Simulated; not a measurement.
## Si3N4 with Ge replacing Si — gradients around a point defect

Defect: Ge replacing Si, neutral cell, 42 atoms; a supercell of Si3N4 (space group P6_3/m) built from an entry of the Crystallography Open Database (COD; perhaps a calculated or model structure), with the ions relaxed around the defect (PBE).

```yaml
crystal:
  lattice:
    - [7.60440, 0.00000, 0.00000]
    - [-3.80220, 6.58560, 0.00000]
    - [0.00000, 0.00000, 8.71890]
  atoms:
    - { symbol: Ge, position: [0.76302, 0.17120, 0.08333] }
    - { symbol: Si, position: [0.76855, 0.17329, 0.41940] }
    - { symbol: Si, position: [0.76855, 0.17329, 0.74727] }
    - { symbol: Si, position: [0.59190, 0.76395, 0.25207] }
    - { symbol: Si, position: [0.59394, 0.76550, 0.58333] }
    - { symbol: Si, position: [0.59190, 0.76395, 0.91460] }
    - { symbol: Si, position: [0.82727, 0.59954, 0.08333] }
    - { symbol: Si, position: [0.82710, 0.59271, 0.41673] }
    - { symbol: Si, position: [0.82710, 0.59271, 0.74994] }
    - { symbol: Si, position: [0.23357, 0.82728, 0.25036] }
    - { symbol: Si, position: [0.23297, 0.82651, 0.58333] }
    - { symbol: Si, position: [0.23357, 0.82728, 0.91631] }
    - { symbol: Si, position: [0.40205, 0.23354, 0.08333] }
    - { symbol: Si, position: [0.40689, 0.23258, 0.41701] }
    - { symbol: Si, position: [0.40689, 0.23258, 0.74966] }
    - { symbol: Si, position: [0.17463, 0.40746, 0.25135] }
    - { symbol: Si, position: [0.17481, 0.40701, 0.58333] }
    - { symbol: Si, position: [0.17463, 0.40746, 0.91532] }
    - { symbol: N, position: [0.03816, 0.33619, 0.08333] }
    - { symbol: N, position: [0.02990, 0.33149, 0.41734] }
    - { symbol: N, position: [0.02990, 0.33149, 0.74932] }
    - { symbol: N, position: [0.69713, 0.02310, 0.25915] }
    - { symbol: N, position: [0.70181, 0.02764, 0.58333] }
    - { symbol: N, position: [0.69713, 0.02310, 0.90751] }
    - { symbol: N, position: [0.67111, 0.70457, 0.08333] }
    - { symbol: N, position: [0.66795, 0.69453, 0.41742] }
    - { symbol: N, position: [0.66795, 0.69453, 0.74925] }
    - { symbol: N, position: [0.97126, 0.67255, 0.24991] }
    - { symbol: N, position: [0.97108, 0.67005, 0.58333] }
    - { symbol: N, position: [0.97126, 0.67255, 0.91676] }
    - { symbol: N, position: [0.30322, 0.97199, 0.08333] }
    - { symbol: N, position: [0.30022, 0.97076, 0.41704] }
    - { symbol: N, position: [0.30022, 0.97076, 0.74962] }
    - { symbol: N, position: [0.32790, 0.29930, 0.25143] }
    - { symbol: N, position: [0.33004, 0.30015, 0.58333] }
    - { symbol: N, position: [0.32790, 0.29930, 0.91524] }
    - { symbol: N, position: [0.66134, 0.34256, 0.08333] }
    - { symbol: N, position: [0.66744, 0.33227, 0.41675] }
    - { symbol: N, position: [0.66744, 0.33227, 0.74991] }
    - { symbol: N, position: [0.33307, 0.66689, 0.25106] }
    - { symbol: N, position: [0.33418, 0.66723, 0.58333] }
    - { symbol: N, position: [0.33307, 0.66689, 0.91560] }
```

Atoms are numbered from 1 in the order listed; like atoms form one site, named after its first atom.

The defect sits at fractional position (0.7630, 0.1712, 0.0833).

Computed with an electronic-structure code: DFT, PBE, plane waves and PAW, scalar-relativistic, 420 eV cutoff, Γ-centred 3×3×2 k-points, Fermi–Dirac smearing 0.01 eV.

Conventions: |V_zz| ≥ |V_yy| ≥ |V_xx|, η = (V_xx − V_yy)/V_zz, C_Q = eQV_zz/h.

Moments used: Q(73Ge) = -196.0 mb; Q(14N) = 20.44 mb. A dash for C_Q marks nuclei without such a moment.

The last gradient column comes from a run on the pure host: its own cell of 14 atoms at the same lattice, PBE, 4×4×10 k-points, ions relaxed with PBE. Small differences can come from the two k-meshes. Its pressure is 6 GPa.

(1) What gradients do the nuclei at and around the defect feel?

Answers

(1) The run is not spin-polarised.

```json
{"site": "Ge", "atoms alike": "1", "distance (Å)": "0.00", "V_zz (10²¹ V/m²)": "2.91", "η": "0.39", "C_Q (MHz)": "-13.8", "V_zz (η) in the pure host": "Si 0.97 (0.42)"}
{"site": "N37", "atoms alike": "1", "distance (Å)": "1.82", "V_zz (10²¹ V/m²)": "-5.85", "η": "0.38", "C_Q (MHz)": "-2.89", "V_zz (η) in the pure host": "-4.89 (0.00)"}
{"site": "N22", "atoms alike": "2", "distance (Å)": "1.82", "V_zz (10²¹ V/m²)": "-5.69", "η": "0.47", "C_Q (MHz)": "-2.81", "V_zz (η) in the pure host": "-4.94 (0.07)"}
{"site": "N19", "atoms alike": "1", "distance (Å)": "1.82", "V_zz (10²¹ V/m²)": "-5.67", "η": "0.24", "C_Q (MHz)": "-2.80", "V_zz (η) in the pure host": "-4.94 (0.07)"}
{"site": "Si2", "atoms alike": "2", "distance (Å)": "2.93", "V_zz (10²¹ V/m²)": "0.95", "η": "0.46", "C_Q (MHz)": "–", "V_zz (η) in the pure host": "0.97 (0.42)"}
{"site": "Si13", "atoms alike": "1", "distance (Å)": "3.01", "V_zz (10²¹ V/m²)": "1.34", "η": "0.10", "C_Q (MHz)": "–", "V_zz (η) in the pure host": "0.97 (0.42)"}
{"site": "Si11", "atoms alike": "1", "distance (Å)": "5.62", "V_zz (10²¹ V/m²)": "0.97", "η": "0.37", "C_Q (MHz)": "–", "V_zz (η) in the pure host": "0.97 (0.42)"}
{"site": "N35", "atoms alike": "1", "distance (Å)": "5.83", "V_zz (10²¹ V/m²)": "-4.95", "η": "0.04", "C_Q (MHz)": "-2.45", "V_zz (η) in the pure host": "-4.94 (0.07)"}
```

The nearest sites are listed, then the nearest (where missing) and the farthest of each element: 8 of 28 sites, with |V_zz| up to 4.98 on the others.

Against the pure host, among the host's own atoms, the gradient tensor moves most on N22 at 1.82 Å, by 1.67 along its most changed direction (V_zz from -4.94 to -5.69); on N35, the farthest listed (5.83 Å), it moves by 0.11.

The impurity has 4 N at 1.82 Å.

The defect repeats with the cell of 42 atoms, so it feels its images. Si11 and N35 lie about as near to a second image as to the first, so V_zz and η there (zeros too) aren't those beside a lone defect. The relaxation keeps the site symmetry m of the start, so the impurity can move only within its mirror plane; a start off the site could end lower. The cell keeps the host's lattice, and with the defect in it the PBE pressure is 8 GPa.

The relaxation (5 steps) took 5.5 min of wall time (5.5 min of CPU time) and 1.1 GiB at its peak, on 1 thread of Arm Neoverse V1 (aarch64; 8 cores open to the job, memory cap 3.0 GiB, no GPU), a shared host with a load of 0.5 a core.
